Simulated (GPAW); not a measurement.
The system is ZrSe2.

```
Zr Se
1.0
     3.79800    0.00000    0.00000
    -1.89900    3.28916    0.00000
     0.00000    0.00000    6.19200
Zr Se
1 2
Direct
  0.00000 0.00000 0.00000
  0.66667 0.33333 0.75000
  0.33333 0.66667 0.25000
```

```yaml
Program: GPAW 26.7.0
Task: relaxation of cell and atoms
Functional: revPBE
Dispersion: D4
Potentials_or_basis: the program's PAW data sets (release 1.2.1) made for this functional
Cutoff: 600 eV
Basis: pw
k_mesh: 8 × 8 × 5
Occupations: fermi-dirac, width 0.05 eV
Spin: no spin polarisation
```

At the start: pressure -0.3 GPa; volume 25.78 Å³/atom.

Where does the relaxation end?

Over 11 steps the energy falls by 9.6 meV/atom and the volume is 24.48 Å³/atom (-5.1 %); space group P-3m1 (No. 164, to 0.05 Å).

The path:
```tsv
step	energy change (eV)	largest force (eV/Å)	pressure (GPa)	volume (Å³)
1	0.0000	0.3225	-0.33	77.35
2	-0.0036	0.2772	-0.47	77.29
3	-0.0183	0.0593	-1.35	76.53
4	-0.0202	0.0596	-1.19	76.21
5	-0.0245	0.0257	-0.08	74.69
6	-0.0248	0.0376	-0.01	74.62
7	-0.0264	0.0915	0.34	74.08
8	-0.0276	0.0958	0.44	73.62
9	-0.0285	0.0513	0.27	73.33
10	-0.0288	0.0120	0.06	73.38
11	-0.0288	0.0003	0.00	73.43
```

Final structure:
```xyz
3
Lattice="3.7413 0.0000 0.0000 -1.8707 3.2401 0.0000 0.0000 0.0000 6.0574" Properties=species:S:1:pos:R:3 pbc="T T T"
Zr    0.0000    0.0000    0.0000
Se    1.8707    1.0800    4.4597
Se    0.0000    2.1601    1.5977
```

Caveat: the real-space grid changes only in steps as the cell moves.

Run time: the revPBE+D4 cell relaxation behind this (3 atoms in its input) took 12 min of wall time on one thread of Intel Xeon Platinum 8488C (Sapphire Rapids). The host was shared with other jobs, which can slow a run.
